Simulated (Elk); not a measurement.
NiO:

```
Ni O
1.0
     0.00000    2.08590    2.08590
     2.08590    0.00000    2.08590
     2.08590    2.08590    0.00000
Ni O
1 1
Cartesian
  0.0000 0.0000 0.0000
  2.0859 2.0859 2.0859
```

Base run:

* Program: Elk 11.2.3 (patched build)
* Functional: PBEsol
* Potentials or basis: APW+lo
* rgkmax: 8
* k mesh: 8 × 8 × 8
* Occupations: fermi-dirac, width 0.05 eV
* Spin: collinear spin, ferromagnetic start
* Seed fields in the spheres: [1.0, 0.0] a.u.
* Hubbard terms: Ni d U = 6 eV

Its results: band gap on the k mesh 2.26 eV, indirect (least direct gap 3.23 eV); net moment -2.00 μB per cell; site moments Ni -1.78; O -0.19 μB.

**Question.** After a change of settings the same cell gave: band gap on the k mesh 0.16 eV, indirect (least direct gap 1.17 eV); net moment -2.00 μB per cell; site moments Ni -1.67; O -0.29 μB. Which change was it?
A. hubbard terms from Ni d U = 6 eV to Ni d U = 4 eV; dft+u from [[1, 1], [1, 2, 0.220496, 0.0]] to [[1, 1], [1, 2, 0.146997, 0.0]]
B. hubbard terms from Ni d U = 6 eV to Ni d U = 2 eV; dft+u from [[1, 1], [1, 2, 0.220496, 0.0]] to [[1, 1], [1, 2, 0.073499, 0.0]]
C. hubbard terms from Ni d U = 6 eV to none

**Answer.** B.

Caveats: no other magnetic states were tried; the moments came out against the seed fields; their overall sign has no meaning; a cell with one magnetic atom can't hold antiferromagnetic order, which such compounds often take; some core charge leaks from the spheres.

Runs at the PBE level aren't shown here.

Run times: 4 timed runs behind this (inputs of 2 atoms) took 89 s to 1.9 min of wall time each, on 2 threads of Arm Neoverse V1. Launch command: `OMP_NUM_THREADS=2 elk`. The hosts were shared, so the times are rough.
